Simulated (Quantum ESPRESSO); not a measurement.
# ZnCdSeS (P3m1) in Quantum ESPRESSO: equation of state, part 2 of 2

Quantum ESPRESSO 7.5.

### Step 7. Single point, PBE, 25.94 Å³/atom

Input file pw.in:

```
&CONTROL
  calculation = 'scf'
  prefix = 'pwscf'
  outdir = './tmp'
  pseudo_dir = './pseudo'
  tstress = .true.
  disk_io = 'nowf'
/
&SYSTEM
  ibrav = 0
  nat = 4
  ntyp = 4
  ecutwfc = 60
  ecutrho = 480
  nbnd = 31
  occupations = 'smearing'
  smearing = 'fd'
  degauss = 0.00367493
/
&ELECTRONS
  conv_thr = 8d-10
  electron_maxstep = 120
  mixing_beta = 0.5
/
ATOMIC_SPECIES
Cd   112.4140 Cd.pbe-dn-rrkjus_psl.0.3.1.UPF
Se    78.9710 Se_pbe_v1.uspp.F.UPF
Zn    65.3800 Zn_pbe_v1.uspp.F.UPF
S     32.0600 s_pbe_v1.4.uspp.F.UPF
CELL_PARAMETERS angstrom
   4.1615754309    0.0000000000    0.0000000000
  -2.0807877154    3.6040300429    0.0000000000
   0.0000000000    0.0000000000    6.9174967903
ATOMIC_POSITIONS crystal
Cd     0.0000000000    0.0000000000    0.5169700000
Se     0.3333333333    0.6666666667    0.3535650000
Zn     0.3333333333    0.6666666667    0.9895030000
S      0.0000000000    0.0000000000    0.8919620000
K_POINTS automatic
8 8 4 0 0 0
```

Potentials or basis: SSSP 1.3 efficiency PBE.

On the command line:

```bash
> OMP_NUM_THREADS=1 mpirun -n 2 pw.x -nk 2 -in pw.in > pw.out
```

pw.out:

```text
This program is part of the open-source Quantum ESPRESSO suite
     for quantum simulation of materials; please cite
         "P. Giannozzi et al., J. Phys.:Condens. Matter 21 395502 (2009);
         "P. Giannozzi et al., J. Phys.:Condens. Matter 29 465901 (2017);
         "P. Giannozzi et al., J. Chem. Phys. 152 154105 (2020);
     in publications or presentations arising from this work. More details at

     file Cd.pbe-dn-rrkjus_psl.0.3.1.UPF: wavefunction(s)  4D renormalized
     Message from routine setup:
     using ibrav=0 with symmetry is DISCOURAGED, use correct ibrav instead

     K-points division:     npool     =       2
     Subspace diagonalization in iterative solution of the eigenvalue problem:
     a serial algorithm will be used

     G-vector sticks info
     --------------------
     sticks:   dense  smooth     PW     G-vecs:    dense   smooth      PW
     Sum        2053    1027    301               124435    44123    6755

     Using Slab Decomposition

     bravais-lattice index     =            0
     lattice parameter (alat)  =       7.8642  a.u.
     unit-cell volume          =     700.1510 (a.u.)^3
     number of atoms/cell      =            4
     number of atomic types    =            4
     number of electrons       =        44.00
     number of Kohn-Sham states=           31
     kinetic-energy cutoff     =      60.0000  Ry
[... 310 lines left out ...]
  -120.2008 -74.3813 -74.3685 -74.3685  -6.9852  -6.8435  -2.4922  -2.4736
    -2.3299  -2.2585  -2.1663  -1.2630  -1.2610  -1.1520  -1.1041  -1.0139
     0.4486   1.2434   2.6823   2.9811   3.6787   4.2676   7.6360   8.3713
     9.7019  10.6178  11.8388  12.1234  13.2129  14.2793  15.2827

          k = 0.0000-0.5774-0.3008 (  5524 PWs)   bands (ev):

  -120.2008 -74.3813 -74.3685 -74.3685  -6.9513  -6.8723  -2.4917  -2.4843
    -2.3469  -2.2585  -2.1514  -1.2654  -1.2644  -1.1623  -1.1051  -1.0132
     0.3823   1.0496   3.0837   3.3988   3.5453   4.1239   7.6891   7.9893
     9.3438  10.3732  12.3260  12.7378  13.1157  13.3652  15.0258
[... 122 lines left out ...]
  -120.2008 -74.3813 -74.3685 -74.3685  -7.0725  -6.8589  -2.5005  -2.4659
    -2.3523  -2.2743  -2.2456  -1.2964  -1.2746  -1.1571  -1.1112  -1.0622
     0.7023   1.5773   2.5240   3.0968   3.9115   4.3758   7.8588   8.2792
     9.7093  10.6987  11.8175  12.1160  12.8397  13.9334  14.4228

          k =-0.1250-0.3608 0.1504 (  5497 PWs)   bands (ev):

  -120.2008 -74.3813 -74.3685 -74.3685  -7.1273  -6.8765  -2.5212  -2.4356
    -2.3953  -2.2985  -2.2606  -1.3098  -1.2798  -1.1736  -1.1210  -1.0833
     0.9037   1.8250   2.6162   2.9978   4.0436   4.1965   8.1061   8.7107
     9.9195  10.7573  11.4616  11.6205  12.8149  13.3415  14.2345

          k =-0.1250-0.5052 0.1504 (  5495 PWs)   bands (ev):

  -120.2008 -74.3813 -74.3685 -74.3685  -6.9881  -6.8422  -2.5085  -2.4420
    -2.3377  -2.2780  -2.1610  -1.2700  -1.2538  -1.1527  -1.1142  -1.0083
     0.5619   1.3510   2.5131   2.8826   3.7385   3.9359   8.1483   8.6943
     9.7259  10.6960  11.3644  12.3936  13.0781  13.9188  14.7872

     the Fermi energy is     5.4116 ev

!    total energy              =    -651.68756456 Ry
     estimated scf accuracy    <          5.5E-10 Ry
     smearing contrib. (-TS)   =      -0.00000713 Ry
     internal energy E=F+TS    =    -651.68755744 Ry

     The total energy is F=E-TS. E is the sum of the following terms:
     one-electron contribution =    -556.41631341 Ry
     hartree contribution      =     297.25792243 Ry
     xc contribution           =    -123.19025871 Ry
     ewald contribution        =    -269.33890774 Ry

     convergence has been achieved in  10 iterations

     Computing stress (Cartesian axis) and pressure

          total   stress  (Ry/bohr**3)                   (kbar)     P=      -23.02
  -0.00015439   0.00000000   0.00000000          -22.71        0.00        0.00
   0.00000000  -0.00015439  -0.00000000            0.00      -22.71       -0.00
   0.00000000   0.00000000  -0.00016068            0.00        0.00      -23.64

=------------------------------------------------------------------------------=
   JOB DONE.
=------------------------------------------------------------------------------=
```

What came out:

```yaml
Free_energy: -8866.6610 eV
Pressure: -2.3 GPa
Band_gap_on_the_k_mesh: 0.46 eV, direct
```

### Step 8. Single point, PBE, 26.44 Å³/atom

Edit pw.in of step 7 so:

```diff
@@ -30,5 +30,5 @@
 CELL_PARAMETERS angstrom
-   4.1615754309    0.0000000000    0.0000000000
-  -2.0807877154    3.6040300429    0.0000000000
-   0.0000000000    0.0000000000    6.9174967903
+   4.1880829954    0.0000000000    0.0000000000
+  -2.0940414977    3.6269862672    0.0000000000
+   0.0000000000    0.0000000000    6.9615584674
 ATOMIC_POSITIONS crystal
```

On the command line:

```bash
> OMP_NUM_THREADS=1 mpirun -n 2 pw.x -nk 2 -in pw.in > pw.out
```

The run converged. Its results:

```yaml
Free_energy: -8866.6279 eV
Pressure: -3.1 GPa
Band_gap_on_the_k_mesh: 0.41 eV, direct
```

### Step 9. Equation of state, PBE

Potentials or basis: SSSP 1.3 efficiency PBE.

No new run: the results of the series are fitted here.

Results:

```
Equilibrium volume                        : 24.78 Å³/atom
Bulk modulus at fixed shape and positions : 55 GPa
Pressure derivative of the bulk modulus   : 4.6
```

Energy against volume, from the lowest point:
| volume (Å³/atom) | energy (meV/atom) |
| --- | --- |
| 23.444 | 13.53 |
| 23.943 | 5.01 |
| 24.442 | 0.65 |
| 24.940 | 0.00 |
| 25.439 | 2.68 |
| 25.938 | 8.32 |
| 26.437 | 16.61 |

Caveat: the cell was scaled at fixed shape and fractional positions, which overstates the stiffness of a crystal with free parameters, most of all of layers and chains.
